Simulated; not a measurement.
Run this with the DFT code, driven from Python and show what comes out.

The script, `berry.py`:
```python
"""Change of polarisation in RbPbCl3 when one atom moves."""

import dft
import numpy as np


def main() -> None:
    vectors = np.array([
        [5.72308, 0.0, 0.0],
        [0.0, 5.72308, 0.0],
        [0.0, 0.0, 5.72308],
    ])
    rbpbcl3 = (
        dft.Lattice.of(vectors)
        .atom("Rb", (0.5, 0.5, 0.5))
        .atom("Pb", (0.0, 0.0, 0.0))
        .atom("Cl", (0.5, 0.0, 0.0))
        .atom("Cl", (0.0, 0.5, 0.0))
        .atom("Cl", (0.0, 0.0, 0.5))
    )

    def berry(structure):
        return (
            structure.calculation()
            .functional("PBEsol")
            .kpoints(3, 3, 3, center="gamma")
            .occupations("fixed")
            .polarization()
            .run()
            .polarization()
        )


    vectors = np.array(rbpbcl3.lattice.vectors)
    shifted = rbpbcl3.move(4, to=np.array(rbpbcl3.sites[4].position) + 0.02 * np.linalg.inv(vectors)[1])
    before, after = berry(rbpbcl3), berry(shifted)
    for label, p in (("as typed", before), ("shifted", after)):
        print(label, "reduced polarisation:", [round(axis.reduced, 4) for axis in p.axes], "modulo", p.modulus)
    # take the change on the nearest branch, then turn it into a dipole per cell
    change = np.array([b.reduced - a.reduced for a, b in zip(before.axes, after.axes)])
    change -= before.modulus * np.round(change / before.modulus)
    dipole = change @ vectors
    print("dipole change (e A):", np.round(dipole, 4) + 0.0)
    print("column of the Born charge of", rbpbcl3.sites[4].symbol, "for a shift along y:", np.round(dipole / 0.02, 2) + 0.0)


if __name__ == "__main__":
    main()
```

```console
$ python berry.py
DeckWarning: basis.ecutwfc = 420 eV, auto-derived from the records' recommended cutoffs: set by Rb (normal level)
as typed reduced polarisation: [8.0, 8.0, 8.0] modulo 1
shifted reduced polarisation: [8.0, 7.9974, 8.0] modulo 1
dipole change (e A): [ 0.     -0.0147  0.    ]
column of the Born charge of Cl for a shift along y: [ 0.   -0.73  0.  ]
```
(Warnings from the package without file and line.)

Notes:
- The settings weren't tested for convergence.
- Spin-orbit coupling, which matters for elements this heavy, is left out.
- The structure comes from a database of computed cells and needn't be a stable or known phase.
- Polarisation is defined up to a quantum, so only the change along a continuous path has meaning.
- Finished in 36 s on 1 thread of Arm Neoverse N1 (shared host), peak memory 0.44 GiB.
